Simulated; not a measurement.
A relaxation computed with an electronic-structure code, from input to last step.

```yaml
crystal:
  lattice:
    - [3.183, -2.8075, 0.0]
    - [3.183, 2.8075, 0.0]
    - [-2.77813, 0.0, 4.89861]
  atoms:
    - { symbol: Ni, position: [0.5, 0.0, 0.0] }
    - { symbol: Ni, position: [0.0, 0.5, 0.5] }
    - { symbol: P, position: [0.9163, 0.6861, 0.1637] }
    - { symbol: P, position: [0.3139, 0.0837, 0.3363] }
    - { symbol: P, position: [0.0837, 0.3139, 0.8363] }
    - { symbol: P, position: [0.6861, 0.9163, 0.6637] }
basis:
  ecutwfc: 420
kpoints:
  mp_grid: { grid: [10, 10, 8] }
hamiltonian:
  xc: pbe
scf:
  occupations: { method: gaussian, width: 0.02 }
output:
  forces: true
  stress: true
  eigenvalues: true
relax:
  adjacent_minimum: "off"
  f_tol: 0.005
  max_steps: 80
  cell: { stress_tol: 0.05 }
```

```bash
dft run input.yaml --threads 1 --pin off --max-ram 2560MiB --backend cpu --events-out ev --progress --plain --runs-dir out
```

Method: DFT PBE, scalar-relativistic, plane waves, PAW.

Of 6 frames 5 are shown, positions in Å and forces in eV/Å; the SCF threshold varies from step to step. Steps run on the plane waves of an earlier cell, with a Pulay correction in the pressure. The basis is chosen afresh for the last frame, the zero of the energies, and at times for earlier ones too; energy and pressure step there, also at an unchanged geometry. Spin polarisation was left out; whether the Ni atoms would carry moments isn't shown by this run.

```xyz
6
Lattice="3.1830 -2.8075 0.0000 3.1830 2.8075 0.0000 -2.7781 0.0000 4.8986" Properties=species:S:1:pos:R:3:forces:R:3 pbc="T T T" step=1 free_energy_over_end_meV_per_atom=3.31 pressure_GPa=1.59
Ni    1.5915   -1.4038    0.0000    0.0000    0.0000    0.0000
Ni    0.2024    1.4038    2.4493    0.0000    0.0000    0.0000
P     4.6457   -0.6463    0.8019   -0.1717    0.1147    0.1236
P     0.3313   -0.6463    1.6474    0.1717    0.1147   -0.1236
P    -1.0578    0.6463    4.0967    0.1717   -0.1147   -0.1236
P     3.2566    0.6463    3.2512   -0.1717   -0.1147    0.1236
6
Lattice="3.2301 -2.8071 0.0199 3.2301 2.8071 0.0199 -2.7887 0.0000 4.8889" Properties=species:S:1:pos:R:3:forces:R:3 pbc="T T T" step=2 free_energy_over_end_meV_per_atom=0.49 pressure_GPa=0.39
Ni    1.6151   -1.4035    0.0099    0.0000    0.0000    0.0000
Ni    0.2207    1.4035    2.4544    0.0000    0.0000    0.0000
P     4.7289   -0.6450    0.8411   -0.0864    0.0507    0.0759
P     0.3371   -0.6450    1.6431    0.0864    0.0507   -0.0759
P    -1.0573    0.6450    4.0876    0.0864   -0.0507   -0.0759
P     3.3346    0.6450    3.2855   -0.0864   -0.0507    0.0759
6
Lattice="3.2526 -2.8032 0.0213 3.2526 2.8032 0.0213 -2.8061 0.0000 4.8869" Properties=species:S:1:pos:R:3:forces:R:3 pbc="T T T" step=3 free_energy_over_end_meV_per_atom=0.12 pressure_GPa=-0.08
Ni    1.6263   -1.4016    0.0106    0.0000    0.0000    0.0000
Ni    0.2232    1.4016    2.4541    0.0000    0.0000    0.0000
P     4.7625   -0.6439    0.8502   -0.0005    0.0056   -0.0031
P     0.3395   -0.6439    1.6357    0.0005    0.0056    0.0031
P    -1.0635    0.6439    4.0792    0.0005   -0.0056    0.0031
P     3.3595    0.6439    3.2937   -0.0005   -0.0056   -0.0031
6
Lattice="3.2532 -2.8064 0.0250 3.2532 2.8064 0.0250 -2.8010 0.0000 4.8788" Properties=species:S:1:pos:R:3:forces:R:3 pbc="T T T" step=4 free_energy_over_end_meV_per_atom=0.10 pressure_GPa=-0.05
Ni    1.6266   -1.4032    0.0125    0.0000    0.0000    0.0000
Ni    0.2261    1.4032    2.4519    0.0000    0.0000    0.0000
P     4.7655   -0.6430    0.8542   -0.0048   -0.0082    0.0005
P     0.3405   -0.6430    1.6352    0.0048   -0.0082   -0.0005
P    -1.0600    0.6430    4.0746    0.0048    0.0082   -0.0005
P     3.3650    0.6430    3.2936   -0.0048    0.0082    0.0005
6
Lattice="3.2516 -2.8048 0.0245 3.2516 2.8048 0.0245 -2.8004 0.0000 4.8821" Properties=species:S:1:pos:R:3:forces:R:3 pbc="T T T" step=6 free_energy_over_end_meV_per_atom=0.00 pressure_GPa=0.01
Ni    1.6258   -1.4024    0.0122    0.0000    0.0000    0.0000
Ni    0.2256    1.4024    2.4533    0.0000    0.0000    0.0000
P     4.7625   -0.6433    0.8540   -0.0008   -0.0013    0.0007
P     0.3406   -0.6433    1.6360    0.0008   -0.0013   -0.0007
P    -1.0595    0.6433    4.0771    0.0008    0.0013   -0.0007
P     3.3623    0.6433    3.2950   -0.0008    0.0013    0.0007
```

The PBE cell relaxation behind this (6 atoms in its input) took 2 min on one thread (processor not recorded). The program was a development build.
